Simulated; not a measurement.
Input and command of a calculation (plane waves; scalar-relativistic PAW potentials unless the input names others):

```yaml
crystal:
  lattice:
    - [2.09669935, 0.0, 0.0]
    - [0.0, 2.09669935, 0.0]
    - [0.0, 0.0, 10.92572345]
  atoms:
    - { symbol: As, position: [0.0221148277, 0.5, 0.0581634168] }
    - { symbol: Ga, position: [-0.4838992387, -0.5, 0.1315214457] }
    - { symbol: As, position: [-0.5500462322, 0.0, 0.1987615235] }
    - { symbol: Ga, position: [-1.0590982633, -1.0, 0.2676604905] }
    - { symbol: As, position: [-1.0900695052, -0.5, 0.3352484888] }
    - { symbol: Ga, position: [-1.5988018584, -1.5, 0.4036996934] }
    - { symbol: As, position: [-1.6293356518, -1.0, 0.471368441] }
    - { symbol: Ga, position: [-2.1372451363, -2.0, 0.5399042912] }
    - { symbol: As, position: [-2.2018606999, -1.5, 0.6077890033] }
    - { symbol: Ga, position: [-2.7245292864, -2.5, 0.6806869871] }
    - { symbol: Al, position: [-2.3084734621, -2.5, 0.775385236] }
    - { symbol: Al, position: [-1.8216590369, -2.0, 0.7689493649] }
    - { symbol: Al, position: [-2.8387219366, -2.5, 0.8696887096] }
    - { symbol: Al, position: [-2.3299476288, -2.0, 0.8706577008] }
    - { symbol: Al, position: [-3.3636822611, -2.5, 0.9603945276] }
    - { symbol: Al, position: [-2.8492927721, -2.0, 0.97683865] }
basis:
  ecutwfc: 420
kpoints:
  mp_grid: { grid: [9, 9, 2] }
hamiltonian:
  xc: lda
scf:
  occupations: { method: gaussian, width: 0.1 }
  max_iter: 60
output:
  forces: true
  eigenvalues: true
  stress: true
```

```bash
dft run input.yaml --threads 4 --pin off --max-ram 8192MiB --backend cpu --events-out ev --progress --plain --runs-dir out
```

Abridged log:
```
Basis set: ecut = 420 eV, 937 PW (Γ)
Bands: 95, of which v1, the nominal top of the filled ones, is band 79 counted from 1 (78 counted from 0)
Symmetry: 2 space group operations
k-points: 50 of 162 (time reversal used)
SCF iter   1: F=—  HF=-64141.931290 eV  |F-HF|=—  |Δ(HF+E_count)|=         —  Δρ=6.43e0  dr2=1.77e5  ethr=1.77e-3  ⟨swp⟩=93.0  Hψ=229152  notcnv=136  defer=1290
SCF iter   2: F=—  HF=-58020.788901 eV  |F-HF|=—  |Δ(HF+E_count)|=    6.12e3  Δρ=4.37e0  dr2=1.22e5  ethr=1.77e-3  ⟨swp⟩=28.1  Hψ=86757  notcnv=0  defer=779
SCF iter   3: F=—  HF=-63445.947745 eV  |F-HF|=—  |Δ(HF+E_count)|=    5.43e3  Δρ=8.63e0  dr2=1.97e5  ethr=1.77e-3  ⟨swp⟩=46.0  Hψ=280776  notcnv=3075  defer=784
SCF iter   4: F=—  HF=-50005.711264 eV  |F-HF|=—  |Δ(HF+E_count)|=    1.34e4  Δρ=5.54e0  dr2=7.70e4  ethr=1.77e-3  ⟨swp⟩=46.0  Hψ=213437  notcnv=1789  defer=795
SCF iter   5: F=—  HF=-46816.190442 eV  |F-HF|=—  |Δ(HF+E_count)|=    3.19e3  Δρ=2.46e0  dr2=2.04e4  ethr=1.77e-3  ⟨swp⟩=45.9  Hψ=142859  notcnv=304  defer=787
SCF iter   6: F=—  HF=-45046.088828 eV  |F-HF|=—  |Δ(HF+E_count)|=    1.77e3  Δρ=1.87e0  dr2=8.15e3  ethr=1.77e-3  ⟨swp⟩=46.0  Hψ=142398  notcnv=566  defer=792
SCF iter   7: F=—  HF=-44483.904920 eV  |F-HF|=—  |Δ(HF+E_count)|=    5.62e2  Δρ=9.17e-1  dr2=1.66e3  ethr=1.77e-3  ⟨swp⟩=32.7  Hψ=86995  notcnv=24  defer=714
SCF iter   8: F=—  HF=-44462.571398 eV  |F-HF|=—  |Δ(HF+E_count)|=    2.13e1  Δρ=7.04e-1  dr2=1.84e3  ethr=1.77e-3  ⟨swp⟩=27.5  Hψ=45072  notcnv=0  defer=745
   ...
SCF iter  18: F=—  HF=-44332.248568 eV  |F-HF|=—  |Δ(HF+E_count)|=   4.71e-4  Δρ=1.25e-3  dr2=2.36e-3  ethr=7.38e-6  ⟨swp⟩=5.9  Hψ=11835  notcnv=0  defer=450
SCF iter  19: F=—  HF=-44332.248863 eV  |F-HF|=—  |Δ(HF+E_count)|=   2.95e-4  Δρ=6.75e-4  dr2=6.39e-4  ethr=1.50e-6  ⟨swp⟩=5.9  Hψ=13174  notcnv=0  defer=448
SCF iter  20: F=—  HF=-44332.249040 eV  |F-HF|=—  |Δ(HF+E_count)|=   1.77e-4  Δρ=2.60e-4  dr2=4.10e-5  ethr=4.05e-7  ⟨swp⟩=6.2  Hψ=12385  notcnv=0  defer=445
SCF iter  21: F=—  HF=-44332.249081 eV  |F-HF|=—  |Δ(HF+E_count)|=   4.11e-5  Δρ=1.09e-4  dr2=1.43e-5  ethr=2.60e-8  ⟨swp⟩=10.2  Hψ=26180  notcnv=0  defer=444
SCF iter  22: F=—  HF=-44332.249080 eV  |F-HF|=—  |Δ(HF+E_count)|=   7.80e-7  Δρ=4.44e-5  dr2=1.47e-6  ethr=9.02e-9  ⟨swp⟩=6.1  Hψ=13109  notcnv=0  defer=442
SCF iter  23: F=—  HF=-44332.249081 eV  |F-HF|=—  |Δ(HF+E_count)|=   2.57e-7  Δρ=1.63e-5  dr2=3.44e-7  ethr=9.32e-10  ⟨swp⟩=8.8  Hψ=19827  notcnv=0  defer=441
SCF iter  24: F=—  HF=-44332.249081 eV  |F-HF|=—  |Δ(HF+E_count)|=   3.29e-7  Δρ=7.04e-6  dr2=1.03e-7  ethr=6.33e-11  ⟨swp⟩=71.8  Hψ=149740  notcnv=0
SCF iter  25: F=-44332.249081 eV  HF=-44332.249081 eV  |F-HF|=9.61e-8  |Δ(HF+E_count)|=   1.96e-9  Δρ=4.56e-6  dr2=9.66e-8  ethr=6.33e-11  ⟨swp⟩=13.9  Hψ=38614  notcnv=0
Error: refused after 25 iterations: one_centre_occupation = 3.01e0 (threshold 2.00e0); read on the Al atom at site 12 (counted from 0), in its partial waves of l = 2. The loop had accepted its state. The figure is how many electrons the atom's PAW partial-wave expansion lays in one spin orbital inside its sphere. Of a state that the partial waves describe, at an atom whose sphere does not reach far into another's, it is at most what a level can hold: about one, and more with the corrected tetrahedra; the threshold leaves room over one. Most likely the run has filled a ghost state, a level that ...
```

The run was meant for a cell not far from equilibrium. What should be changed?

The fault is a lattice far too small (lattice vectors times 0.529). Setting it back cures it. The SCF loop closed, but the program refused the state that it reached. A reference run of the cell with lattice vectors 3.9622 0.0000 0.0000; 0.0000 3.9622 0.0000; 0.0000 0.0000 20.6466 Å and the atoms in their places converged, and the end of its own relaxation has pressure -0.54 GPa, largest force 0.015 eV/Å, no gap on the mesh (its cell was held, or driven to that pressure on purpose).

The run took 2.1 min on 4 threads of Intel(R) Xeon(R) Platinum 8259CL CPU @ 2.50GHz (Skylake/Cascade Lake), on a shared host, peak memory 0.68 GiB.